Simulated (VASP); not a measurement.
# GaP (F-43m) in VASP: notebook

The runs below take GaP through single point, with LDA.

All numbers are computed with VASP 6.6.1; they aren't measurements. Logs are shortened: lines on timing, memory, paths and dates and some standing lists are left out, and cuts for length are marked.

**1. The undisturbed crystal**

Symmetry: F-43m, No. 216, cubic system. The conventional cell has a = 5.451 Å, b = 5.451 Å, c = 5.451 Å, α = 90.00°, β = 90.00°, γ = 90.00°. Ga (site symmetry -43m) is surrounded by 4 P at 2.36 Å. P (site symmetry -43m) has 4 Ga at 2.36 Å as nearest neighbours.

**2. Single point, LDA (grid = ENCUT=650 dk=0.45 cell=2x2x2 ISMEAR=0 SIGMA=0.05 LREAL=Auto EDIFF=1e-06)**

Contents of INCAR:

```
  PREC = Accurate
  ENCUT = 650
  EDIFF = 1E-6
  ISMEAR = 0
  SIGMA = 0.05
  LREAL = Auto
  LASPH = True
  NELM = 120
  ALGO = Fast
  ISIF = 2
  LWAVE = False
  LCHARG = False
  GGA = CA
  NBANDS = 80
```

Contents of KPOINTS:

```
Automatic mesh
0
Gamma
  3 3 3
```

Contents of POSCAR:

```
GaP
1.0
    0.0000000000      5.4505000000      5.4505000000
    5.4505000000      0.0000000000      5.4505000000
    5.4505000000      5.4505000000      0.0000000000
Ga P
8 8
Direct
    0.0000000000      0.0000000000      0.0000000000
    0.0000000000      0.0000000000      0.5000000000
    0.0000000000      0.5000000000      0.0000000000
    0.0000000000      0.5000000000      0.5000000000
    0.5000000000      0.0000000000      0.0000000000
    0.5000000000      0.0000000000      0.5000000000
    0.5000000000      0.5000000000      0.0000000000
    0.5000000000      0.5000000000      0.5000000000
    0.3750000000      0.3750000000      0.3750000000
    0.3750000000      0.3750000000      0.8750000000
    0.3750000000      0.8750000000      0.3750000000
    0.3750000000      0.8750000000      0.8750000000
    0.8750000000      0.3750000000      0.3750000000
    0.8750000000      0.3750000000      0.8750000000
    0.8750000000      0.8750000000      0.3750000000
    0.8750000000      0.8750000000      0.8750000000
```

Potentials or basis: VASP PAW LDA potentials, release 64 (Ga_d, P).

Run with:

```
cat potpaw_LDA.64/Ga_d/POTCAR potpaw_LDA.64/P/POTCAR > POTCAR
mpirun -np 1 vasp_std > vasp.out
```

OUTCAR:

```text
PREC = Accurate
   ENCUT = 650
   EDIFF = 1E-6
   ISMEAR = 0
   LREAL = Auto
   LASPH = True
   NELM = 120
   ISIF = 2
   GGA = CA

 Found      4 irreducible k-points:

 Following reciprocal coordinates:
            Coordinates               Weight
  0.000000  0.000000  0.000000      1.000000
  0.333333  0.000000  0.000000      8.000000
  0.333333  0.333333  0.000000      6.000000
 -0.333333  0.333333  0.000000     12.000000
   k-points           NKPTS =      4   k-points in BZ     NKDIM =      4   number of bands    NBANDS=     80
   number of dos      NEDOS =    301   number of ions     NIONS =     16
   total plane-waves  NPLWV = 262144
   dimension x,y,z NGX =    64 NGY =   64 NGZ =   64
   dimension x,y,z NGXF=   128 NGYF=  128 NGZF=  128
   ions per type =               8   8
   NGX,Y,Z   is equivalent  to a cutoff of  13.80, 13.80, 13.80 a.u.
   NGXF,Y,Z  is equivalent  to a cutoff of  27.61, 27.61, 27.61 a.u.
 SYSTEM =  unknown system
   PREC   = accura    normal or accurate (medium, high low for compatibility)
   ISTART =      0    job   : 0-new  1-cont  2-samecut
   ICHARG =      2    charge: 1-file 2-atom 10-const
   ISPIN  =      1    spin polarized calculation?
   LNONCOLLINEAR =      F non collinear calculations
   LSORBIT =      F    spin-orbit coupling
   LASPH  =      T    aspherical Exc in radial PAW
   ENCUT  =  650.0 eV  47.77 Ry    6.91 a.u.  16.02 16.02 16.02*2*pi/ulx,y,z
   NELM   =    120;   NELMIN=  2; NELMDL= -5     # of ELM steps
   EDIFF  = 0.1E-05   stopping-criterion for ELM
   LREAL  =      T    real-space projection
   EDIFFG = 0.1E-04   stopping-criterion for IOM
   NSW    =      0    number of steps for IOM
   IBRION =     -1    ionic relax: 0-MD 1-quasi-New 2-CG
   NFREE  =      0    steps in history (QN), initial steepest desc. (CG)
   ISIF   =      2    stress and relaxation
   ISYM   =      2    0-nonsym 1-usesym 2-fastsym
   POTIM  = 0.5000    time-step for ionic-motion
   TEBEG  =    0.0;   TEEND  =   0.0 temperature during run
   PSTRESS=    0.0 pullay stress
   NELECT =     144.0000    total number of electrons
   NUPDOWN=      -1.0000    fix difference up-down
   EMIN   =  10.00;   EMAX   =-10.00  energy-range for DOS
   EFERMI =   0.00;   METHOD = LEGACY
   ISMEAR =     0;   SIGMA  =   0.05  broadening in eV -4-tet -1-fermi 0-gaus
   EFERMI_NEDOS =   21; number of points for ismear=-14 and -15
   IALGO  =     68    algorithm
   IMIX   =      4    mixing-type and parameters
     AMIX     =   0.40;   BMIX     =  1.00
     AMIX_MAG =   1.60;   BMIX_MAG =  1.00
  volume/ion in A,a.u.               =      20.24       136.59
  Fermi-wavevector in a.u.,A,eV,Ry     =   1.249538  2.361284 21.243377  1.561344
  Thomas-Fermi vector in A             =   2.383574
   LORBIT       =      0    0 simple, 1 ext, 2 COOP (PROOUT), +10 PAW based schemes
   GGA     = CA    functional components
   LHFCALC =     F    Hartree Fock is set to
   AEXX    =    0.0000 exact exchange contribution
   IVDW    =     0    specifies the selected vdW correction
   LEPSILON=     F    determine dielectric tensor
   LRPA    =     F    only Hartree local field effects (RPA)
 non-spin polarized calculation
 RMM-DIIS sequential band-by-band and
 Gauss-broadening in eV      SIGMA  =   0.05
  energy-cutoff  :      650.00
  volume of cell :      323.85
 maximum number of plane-waves:     12230
   NGX = 33   NGY = 33   NGZ = 33

 number of electron     144.0000025 magnetization

 Free energy of the ion-electron system (eV)
  ---------------------------------------------------
  ext. energy  EPLUGINS =         0.00000000
  ---------------------------------------------------
  free energy    TOTEN  =       -83.40618167 eV

  energy without entropy =      -83.40618167  energy(sigma->0) =      -83.40618167

 E-fermi :   4.7923     XC(G=0): -10.1624

 val. band max:        4.5121776110   @ k =   0.0000   0.0000   0.0000
 cond. band min:       6.0037522430   @ k =   0.0000   0.0000   0.0000
 fundamental gap:      1.4915746321
 Fermi energy:         4.7923161160

 k-point     1 :       0.0000    0.0000    0.0000
  band No.  band energies     occupation
      1     -10.3126      2.00000
      2     -10.3126      2.00000
      3     -10.3126      2.00000
      4     -10.2770      2.00000
      5     -10.2770      2.00000
      6     -10.2770      2.00000
[... 72 lines left out ...]
     79       6.1659      0.00000
     80       6.1901      0.00000

 k-point     2 :       0.3333    0.0000    0.0000
  band No.  band energies     occupation
      1     -10.2993      2.00000
      2     -10.2993      2.00000
      3     -10.2993      2.00000
      4     -10.2801      2.00000
      5     -10.2801      2.00000
      6     -10.2801      2.00000
[... 72 lines left out ...]
     79       7.1168      0.00000
     80       7.8887      0.00000

 k-point     3 :       0.3333    0.3333    0.0000
  band No.  band energies     occupation
      1     -10.2984      2.00000
      2     -10.2984      2.00000
      3     -10.2897      2.00000
      4     -10.2729      2.00000
      5     -10.2729      2.00000
      6     -10.2729      2.00000
[... 72 lines left out ...]
     79       7.7470      0.00000
     80       7.9396      0.00000

 k-point     4 :      -0.3333    0.3333    0.0000
  band No.  band energies     occupation
      1     -10.2882      2.00000
      2     -10.2875      2.00000
      3     -10.2875      2.00000
      4     -10.2820      2.00000
      5     -10.2820      2.00000
      6     -10.2639      2.00000
[... 72 lines left out ...]
     79       8.3327      0.00000
     80       8.6369      0.00000

------------------------ aborting loop because EDIFF is reached ----------------------------------------

  FORCE on cell =-STRESS in cart. coord.  units (eV):
  Direction    XX          YY          ZZ          XY          YZ          ZX
  --------------------------------------------------------------------------------------
  -------------------------------------------------------------------------------------
  Total       -5.3752822     -5.3752822     -5.3752822      0.0000000      0.0000000     -0.0000000
  in kB      -26.5933361    -26.5933361    -26.5933361      0.0000000      0.0000000     -0.0000000
  external PRESSURE =     -26.5933361 kB  Pullay stress =       0.0000000 kB

 VOLUME and BASIS-vectors are now :
 -----------------------------------------------------------------------------
  energy-cutoff  :      650.00
  volume of cell :      323.85
      direct lattice vectors                 reciprocal lattice vectors
     0.000000000  5.450500000  5.450500000    -0.091734703  0.091734703  0.091734703
     5.450500000  0.000000000  5.450500000     0.091734703 -0.091734703  0.091734703
     5.450500000  5.450500000  0.000000000     0.091734703  0.091734703 -0.091734703

 POSITION                                       TOTAL-FORCE (eV/Angst)
 -----------------------------------------------------------------------------------
      0.00000      0.00000      0.00000        -0.000000      0.000000      0.000000
      2.72525      2.72525      0.00000        -0.000000     -0.000000      0.000000
      2.72525      0.00000      2.72525        -0.000000      0.000000      0.000000
      5.45050      2.72525      2.72525        -0.000000      0.000000      0.000000
      0.00000      2.72525      2.72525        -0.000000     -0.000000      0.000000
      2.72525      5.45050      2.72525        -0.000000      0.000000      0.000000
[... 8 lines left out ...]
      6.81313      6.81313      9.53838         0.000000     -0.000000     -0.000000
      9.53838      9.53838      9.53838         0.000000      0.000000     -0.000000
 -----------------------------------------------------------------------------------
    total drift:                               -0.000004     -0.000004     -0.000005

  FREE ENERGIE OF THE ION-ELECTRON SYSTEM (eV)
  ---------------------------------------------------
  free  energy   TOTEN  =       -83.4061816710 eV

  energy  without entropy=      -83.4061816710  energy(sigma->0) =      -83.40618167
```

Wall time 5.4 min (1 thread of Intel Xeon 6975P-C (Granite Rapids), shared host); peak memory 0.46 GiB.

The run converged, but some of its settings lie outside the range that counts as converged, so its numbers aren't taken as properties of the crystal.

What came out:

```yaml
Free_energy: -83.4062 eV
Pressure: -2.7 GPa
Band_gap_on_the_k_mesh: 1.49 eV
```

Caveat: an odd mesh through Γ misses points on the zone boundary, where band edges often lie.

**3. Single point, LDA (grid = ENCUT=400 dk=1.6 cell=3x3x2 ISMEAR=0 SIGMA=0.05 LREAL=Auto EDIFF=1e-06)**

Contents of INCAR:

```
PREC     = Accurate       # precision mode
ENCUT    = 400            # plane-wave cutoff, eV
EDIFF    = 1E-6           # SCF threshold, eV
ISMEAR   = 0              # smearing method
SIGMA    = 0.05           # smearing width, eV
LREAL    = Auto         
LASPH    = True           # aspherical terms in the spheres
NELM     = 120            # most SCF steps
ALGO     = Fast           # electronic algorithm
ISIF     = 2              # what is computed and relaxed
LWAVE    = False          # write WAVECAR
LCHARG   = False          # write CHGCAR
NBANDS   = 174            # bands
```

Contents of KPOINTS:

```
regular mesh
0
Gamma
  1 1 1
```

Contents of POSCAR:

```
GaP
1.0
    0.0000000000      8.1757500000      8.1757500000
    8.1757500000      0.0000000000      8.1757500000
    5.4505000000      5.4505000000      0.0000000000
P Ga
18 18
Direct
    0.0000000000      0.0000000000      0.0000000000
    0.2500000000      0.2500000000      0.3750000000
    0.2500000000      0.2500000000      0.8750000000
    0.2500000000      0.5833333333      0.3750000000
    0.2500000000      0.5833333333      0.8750000000
    0.2500000000      0.9166666667      0.3750000000
    0.2500000000      0.9166666667      0.8750000000
    0.5833333333      0.2500000000      0.3750000000
    0.5833333333      0.2500000000      0.8750000000
    0.5833333333      0.5833333333      0.3750000000
    0.5833333333      0.5833333333      0.8750000000
    0.5833333333      0.9166666667      0.3750000000
    0.5833333333      0.9166666667      0.8750000000
    0.9166666667      0.2500000000      0.3750000000
    0.9166666667      0.2500000000      0.8750000000
    0.9166666667      0.5833333333      0.3750000000
    0.9166666667      0.5833333333      0.8750000000
    0.9166666667      0.9166666667      0.8750000000
    0.0000000000      0.0000000000      0.5000000000
    0.0000000000      0.3333333333      0.0000000000
    0.0000000000      0.3333333333      0.5000000000
    0.0000000000      0.6666666667      0.0000000000
    0.0000000000      0.6666666667      0.5000000000
    0.3333333333      0.0000000000      0.0000000000
    0.3333333333      0.0000000000      0.5000000000
    0.3333333333      0.3333333333      0.0000000000
    0.3333333333      0.3333333333      0.5000000000
    0.3333333333      0.6666666667      0.0000000000
    0.3333333333      0.6666666667      0.5000000000
    0.6666666667      0.0000000000      0.0000000000
    0.6666666667      0.0000000000      0.5000000000
    0.6666666667      0.3333333333      0.0000000000
    0.6666666667      0.3333333333      0.5000000000
    0.6666666667      0.6666666667      0.0000000000
    0.6666666667      0.6666666667      0.5000000000
    0.9166666667      0.9166666667      0.3750000000
```

Potentials or basis: VASP PAW LDA potentials, release 64 (P, Ga_d).

Run with:

```
cat potpaw_LDA.64/P/POTCAR potpaw_LDA.64/Ga_d/POTCAR > POTCAR
mpirun -np 1 vasp_std > vasp.out
```

Wall time 10 min (1 thread of Intel Xeon Platinum 8259CL at 2.50GHz (Skylake/Cascade Lake), shared host); peak memory 0.52 GiB.

The run converged, but some of its settings lie outside the range that counts as converged, so its numbers aren't taken as properties of the crystal.

Results:

```yaml
Free_energy: -172.8687 eV
Pressure: -0.5 GPa
Largest_force: 0.909 eV/Å
Band_gap_on_the_k_mesh: 0.04 eV, direct
```

**4. Single point, LDA (grid = ENCUT=400 dk=1.6 cell=2x2x1 ISMEAR=0 SIGMA=0.05 LREAL=Auto EDIFF=1e-06)**

Contents of INCAR:

```
ALGO     = Fast           # electronic algorithm
EDIFF    = 1E-6           # SCF threshold, eV
ENCUT    = 400            # plane-wave cutoff, eV
GGA      = CA             # functional
ISIF     = 2              # what is computed and relaxed
ISMEAR   = 0              # smearing method
LASPH    = T              # aspherical terms in the spheres
LCHARG   = F              # write CHGCAR
LREAL    = Auto         
LWAVE    = F              # write WAVECAR
NBANDS   = 44             # bands
NELM     = 120            # most SCF steps
PREC     = Accurate       # precision mode
SIGMA    = 0.05           # smearing width, eV
```

Contents of KPOINTS:

```
k-points
0
Gamma
  2 2 2
```

Contents of POSCAR:

```
GaP
1.0
    0.0000000000      5.4505000000      5.4505000000
    5.4505000000      0.0000000000      5.4505000000
    2.7252500000      2.7252500000      0.0000000000
Ga P
4 4
Direct
    0.0000000000      0.0000000000      0.0000000000
    0.0000000000      0.5000000000      0.0000000000
    0.5000000000      0.0000000000      0.0000000000
    0.5000000000      0.5000000000      0.0000000000
    0.3750000000      0.3750000000      0.7500000000
    0.3750000000      0.8750000000      0.7500000000
    0.8750000000      0.3750000000      0.7500000000
    0.8750000000      0.8750000000      0.7500000000
```

Potentials or basis: VASP PAW LDA potentials, release 64 (Ga_d, P).

Run with:

```
cat potpaw_LDA.64/Ga_d/POTCAR potpaw_LDA.64/P/POTCAR > POTCAR
mpirun -np 1 vasp_std > vasp.out
```

It took 96 s on 1 thread of Intel Xeon Platinum 8488C (Sapphire Rapids), shared host; peak memory 0.2 GiB.

These settings aren't checked as converged: the numbers below hold their error.

What came out:

```yaml
Free_energy: -39.7400 eV
Pressure: -1.5 GPa
Band_gap_on_the_k_mesh: 1.40 eV
```

Caveat: the k mesh is coarse (spacing up to 1.00 Å⁻¹), so the values aren't converged; the result breaks the symmetry of the cell; the run breaks the cell's symmetry a little.

**5. For comparison**

An earlier run on the cell as given: functional PBE; potentials or basis VASP PAW PBE potentials, release 64 (Ga_d, P); cutoff 520 eV; k mesh 8 × 8 × 8; occupations fermi-dirac, width 0.05 eV; no spin polarisation.

- Pressure: 2.5 GPa
- Band gap on the k mesh: 1.64 eV, indirect (least direct gap 1.83 eV)
